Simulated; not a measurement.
An input:

```yaml
crystal:
  lattice:
    - [-1.75465, 1.75465, 1.75465]
    - [1.75465, -1.75465, 1.75465]
    - [1.75465, 1.75465, -1.75465]
  atoms:
    - { symbol: Li, position: [0.0, 0.0, 0.0] }
hamiltonian:
  xc: blyp
  pseudopotentials:
    kind: paw
    paw:
      Li: "pseudopotentials/Li.paw"
basis:
  ecutwfc: 420
  fft_grid_basis: typed
kpoints:
  mp_grid: { grid: [13, 13, 13], shift: [0, 0, 0] }
magnetization:
  spin_polarized: false
scf:
  occupations: { method: fermi_dirac, width: 0.1 }
relax:
  max_steps: 60
  f_tol: 0.01
  cell: {}
```

Output

```
Engine: dft, x86_64-unknown-linux-gnu
Pseudopotentials: kind: paw
Pseudopotential: Li, paw, valence charge 3, recommended cutoff 420 eV (normal) 
Functional definition: BLYP
  parameter beta = 0.0042
  parameter a = 0.04918
  parameter b = 0.132
  parameter c = 0.2533
  parameter d = 0.349
  exchange = b88_x(beta = beta)
  correlation = lyp_c(a = a, b = b, c = c, d = d)
Crystal: 1 atoms, lattice volume = 21.609 Å³
Basis set: ecut = 420 eV, 429 PW (Γ), exchange–correlation on 48×48×48 points (8 copies of the dense FFT grid, shifted against one another)
Bands: 6, of which v1, the nominal top of the filled ones, is band 2 counted from 1 (1 counted from 0)
Symmetry: 48 space group operations
Space group: Im-3m (ITA 229), of the structure as read, at distance tolerance 2.8e-5 Å
k-points: 84 of 2197
Non-local potential: Li, projectors of the file, l = 0: 3, l = 1: 2, l = 2: 1
PAW form: soft (Blöchl's): semilocal exchange-correlation on the pseudo side does not see the compensation charge
PAW one-centre angular grid: Li, 110 points (default); XC on 96 Gauss nodes
Initial density: superposition of atomic densities (neutral atoms: chi_scale 0, normalization atom), corrected by the library's trained network
Initial wavefunctions: pseudopotential atomic-orbital guess
Functional: x = b88, c = lyp
SCF iter   1: F=—  HF=-204.941366 eV  |F-HF|=—  |Δ(HF+E_count)|=         —  Δρ=7.20e-4  dr2=1.29e-4  ethr=1.77e-3  ⟨swp⟩=4.1  Hψ=3956  notcnv=0
SCF iter   2: F=—  HF=-204.941469 eV  |F-HF|=—  |Δ(HF+E_count)|=   1.03e-4  Δρ=3.70e-4  dr2=3.19e-5  ethr=4.30e-6  ⟨swp⟩=2.0  Hψ=1264  notcnv=0
SCF iter   3: F=—  HF=-204.941537 eV  |F-HF|=—  |Δ(HF+E_count)|=   6.78e-5  Δρ=5.50e-5  dr2=2.82e-7  ethr=1.06e-6  ⟨swp⟩=2.0  Hψ=635  notcnv=0
iter 4 did not close the SCF: its close was put off for the readings that it lacked (scf_convergence_deferred on its scf_iter line)
SCF iter   4: F=-204.941539 eV  HF=-204.941539 eV  |F-HF|=3.14e-8  |Δ(HF+E_count)|=   2.16e-6  Δρ=4.26e-6  dr2=2.23e-9  ethr=9.38e-9  ⟨swp⟩=2.7  Hψ=644  notcnv=0
iter 5 did not close the SCF: its close was put off for the readings that it lacked (scf_convergence_deferred on its scf_iter line)
...
SCF 4 converged in 3 iterations: F = -204.946367 eV  dr2 = 2.66e-11
relax step   4: F+E_penalty+E_count = -204.94636745 eV  Δ(F+E_penalty+E_count) = -1.260e-5 eV  max|allowed force component| = 0.000e0 eV/Å  Δτ_max = 0.0000 Å  P = -0.003 GPa  Ω = 20.038 Å³  energy of the carried Pulay correction = +5.775e-5 eV  (3 SCF iters, dr2 threshold 9.09e-9 eV, accepted)
Basis set: ecut = 420 eV, 381 PW (Γ), exchange–correlation on 40×40×40 points (8 copies of the dense FFT grid, shifted against one another)
Initial wavefunctions: pseudopotential atomic-orbital guess (no wavefunctions were taken with the density)
iter 1 solved again at ethr=2.23e-10 eV; its pass at ethr=3.10e-3 eV (dr2=6.69e-9 eV) is discarded
SCF iter   1: F=—  HF=-204.946313 eV  |F-HF|=—  |Δ(HF+E_count)|=         —  Δρ=1.83e-5  dr2=1.07e-8  ethr=2.23e-10  ⟨swp⟩=3.2  Hψ=5591  notcnv=0
SCF iter   2: F=—  HF=-204.946315 eV  |F-HF|=—  |Δ(HF+E_count)|=   1.16e-6  Δρ=9.46e-6  dr2=2.95e-9  ethr=2.23e-10  ⟨swp⟩=2.5  Hψ=648  notcnv=0
SCF iter   3: F=—  HF=-204.946315 eV  |F-HF|=—  |Δ(HF+E_count)|=   1.65e-7  Δρ=6.45e-7  dr2=3.18e-11  ethr=9.83e-11  ⟨swp⟩=2.0  Hψ=648  notcnv=0
SCF iter   4: F=-204.946315 eV  HF=-204.946315 eV  |F-HF|=2.06e-11  |Δ(HF+E_count)|=   1.78e-9  Δρ=9.88e-8  dr2=7.55e-13  ethr=1.00e-12  ⟨swp⟩=4.5  Hψ=1213  notcnv=0
SCF 5 converged in 4 iterations: F = -204.946315 eV  dr2 = 7.55e-13
relax step   5: F+E_penalty+E_count = -204.94631477 eV  Δ(F+E_penalty+E_count) = +5.268e-5 eV  max|allowed force component| = 0.000e0 eV/Å  Δτ_max = 0.0000 Å  P = -0.004 GPa  Ω = 20.038 Å³  stress off target by 4.31e-3 GPa  SCF on the basis re-selected at this cell (its energy is not comparable with the rows above)  (4 SCF iters)
basis re-selected at this cell: Δ(F+E_penalty+E_count) = +5.268e-5 eV, ΔP = -0.001 GPa vs the last step (what re-selecting the basis moved, of the pressure what is left beyond the Pulay correction that the steps carried, after the strain that the cell walked since its last selection, with what the two solves' SCF thresholds leave and, on support functions, any second-order correction that the steps lacked; it is no measure of the basis error at this ecutwfc). The dense FFT grid was sized anew with the basis: this SCF ran on 20×20×20 points, the steps before it on 24×24×24, so part of this shift can come from that change (see relax.cell in the input reference). This SCF's stress stands 4.31e-3 GPa from its target on what of the cell is left free (relax.cell.stress_tol is 5.00e-2 GPa) and its largest allowed force component is 0.00e0 eV/Å (relax.f_tol is 1.00e-2 eV/Å): within both
SCF converged after 4 iterations
Free energy (F): -204.946315 eV
Harris-Foulkes:  -204.946315 eV  (|F-HF|=2.06e-11)
Internal energy: -204.930992 eV  (E = F + TS)
E sigma→0 (E₀):  -204.938654 eV
Entropy (-TS):   -0.015322 eV (-15.322 meV/atom)
Fermi energy:    1.510099 eV
--- Per-component energies (eV) ---
  E_band       = -91.323971
  E_kinetic    = 21.296564
  E_local      = -131.946731  (includes V_loc(G=0)·N_el)
  E_nonlocal   = -33.239746
  E_hartree    = 39.209626
  E_xc         = -9.693959
  E_vxc        = -12.572860  (∫ρ·V_xc dr)
  E_paw        = -21.647765  (= ΣΔE_a)
  E_vpaw       = -13.280460  (= ΣTr[D̂ρ^β])
  E_aug_tail   = 0.000012  (compensation charges beyond the density's cutoff)
  E_ewald      = -68.908993
  E_smearing   = -0.015322  (= −TS)
  E_closure    = -0.000000  (closes the sum)
  Σ components = -204.946315   (vs F -204.946315, Δ=0.00e0)
--- Forces (eV/Å), atoms counted from 1 ---
  atom   1  Li     0.00000000     0.00000000     0.00000000
  max |Σ_I F_I| component: 1.13e-32 eV/Å
--- Stress (GPa, compression-positive) ---
       -0.004310       0.000000       0.000000
        0.000000      -0.004310      -0.000000
        0.000000       0.000000      -0.004310
  P = ⅓ Tr σ = -0.0043 GPa (-0.043 kbar)
--- Relaxed structure (4 steps of the walk, 4 accepted, 1 SCFs on fresh bases) ---
  F+E_penalty+E_count = -204.94631477 eV   max|allowed force component| = 0.000e0 eV/Å   (the final SCF, on the basis selected at the relaxed cell)
  cell:  # Å, volume = 20.0385 Å³
    - [-1.7110721882334332, 1.7110721882334332, 1.7110721882334332]
    - [1.7110721882334332, -1.7110721882334332, 1.7110721882334332]
    - [1.7110721882334332, 1.7110721882334332, -1.7110721882334332]
  atoms:
    - { symbol: Li, position: [0.0, 0.0, 0.0] }
```

A run of the BLYP relaxation behind this took 0.82 s on 4 threads (processor not recorded). The program was a development build.
